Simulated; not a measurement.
The geometry is COD entry 9001315, unchecked; take it as a test cell. The listed cell was then made from it by scaling, straining or moving an atom.

An input for SbAs: DFT, PBE, PAW with the program's default frozen-core files, scalar-relativistic.

```yaml
crystal:
  lattice:
    - [1.9992400719, 1.1542617936, 3.588085444]
    - [-1.9992400719, 1.1542617936, 3.588085444]
    - [0.0, -2.3085235874, 3.588085444]
  atoms:
    - { symbol: Sb, position: [0.5, 0.5, 0.5] }
    - { symbol: As, position: [0.0, 0.0, 0.0] }
kpoints:
  mp_grid: { grid: [10, 10, 10] }
scf:
  occupations: { method: fermi_dirac, width: 0.05 }
hamiltonian:
  xc: pbe
  pseudopotentials: { kind: paw }
output:
  forces: true
  stress: true
  eigenvalues: true
  efg: { contact_densities: true }
```

The results part of the log:

```
SCF 1 converged in 6 iterations: F = -11340.483715 eV  dr2 = 3.51e-8
  greatest PAW one-centre occupation: 0.999 electrons in one spin orbital (limit 2), on the As atom at site 1 (counted from 0), in its partial waves of l = 2
SCF converged after 6 iterations
Free energy (F): -11340.483715 eV
Harris-Foulkes:  -11340.483715 eV  (|F-HF|=1.62e-8)
Internal energy: -11340.475988 eV  (E = F + TS)
E sigma→0 (E₀):  -11340.479851 eV
Entropy (-TS):   -0.007727 eV (-3.863 meV/atom)
Fermi energy:    10.638527 eV
--- Per-component energies (eV) ---
  E_band       = -386.696878
  E_kinetic    = 308.827201
  E_local      = -3170.509429  (includes V_loc(G=0)·N_el)
  E_nonlocal   = -308.938938
  E_hartree    = 1609.969069
  E_xc         = -217.595100
  E_vxc        = -175.374476  (∫ρ·V_xc dr)
  E_paw        = -6409.514194  (= ΣΔE_a)
  E_vpaw       = -260.644111  (= ΣTr[D̂ρ^β])
  E_aug_tail   = 0.000007  (compensation charges beyond the density's cutoff)
  E_ewald      = -3152.714605
  E_smearing   = -0.007727  (= −TS)
  E_closure    = 0.000000  (closes the sum)
  Σ components = -11340.483715   (vs F -11340.483715, Δ=0.00e0)
--- Forces (eV/Å), atoms counted from 1 ---
  atom   1  Sb     0.00000000     0.00000000     0.00000000
  atom   2  As    -0.00000000    -0.00000000    -0.00000000
  max |Σ_I F_I| component: 1.58e-30 eV/Å
--- Stress (GPa, compression-positive) ---
        1.585591      -0.000000      -0.000000
        0.000000       1.585591       0.000000
       -0.000000       0.000000      -2.596886
  P = ⅓ Tr σ = 0.1914 GPa (1.914 kbar)
--- PAW observables at the nuclei: V_zz in 10²¹ V/m², potentials from the cell's mean, atoms counted from 1 ---
  atom   1  Sb V_zz =    +2.456989   η = 0.0000   by run symmetry: allowed
            electrostatic potential = -8409.575406 V   contact ρ = 1350139.078295 e/Å³
  atom   2  As V_zz =    +4.373096   η = 0.0000   by run symmetry: allowed
            electrostatic potential = -4517.082548 V   contact ρ = 235519.889573 e/Å³
--- Band table (eV; the first three rows and the last of 116) ---
  k-point 0: bands = ["-25.0662", "-25.0628", "-25.0628", "-25.0431", "-25.0431", "-18.6389", "-18.6354", "-18.6354", "-18.6333", "-18.6333", "-2.8921", "5.5759", "8.1184", "9.3236", "9.3236", "14.2525", "14.2525", "14.6953", "15.3809"]
  k-point 1: bands = ["-25.0662", "-25.0628", "-25.0628", "-25.0431", "-25.0430", "-18.6384", "-18.6355", "-18.6345", "-18.6336", "-18.6336", "-2.7695", "5.1160", "8.2339", "9.3182", "9.4167", "13.7096", "13.7211", "14.1134", "15.7175"]
  k-point 2: bands = ["-25.0660", "-25.0627", "-25.0627", "-25.0430", "-25.0426", "-18.6381", "-18.6350", "-18.6349", "-18.6339", "-18.6318", "-2.4051", "4.0524", "8.4122", "9.3301", "9.6563", "12.5857", "12.7050", "13.1281", "16.1159"]
  k-point 115: bands = ["-25.0658", "-25.0619", "-25.0619", "-25.0429", "-25.0429", "-18.6383", "-18.6383", "-18.6367", "-18.6302", "-18.6302", "-0.7227", "0.3057", "10.1172", "10.1172", "10.9654", "10.9654", "11.1221", "11.9597", "19.3032"]
```

The run behind this (2 atoms in its input) took 12 s on one thread (processor not recorded). The program was a development build.
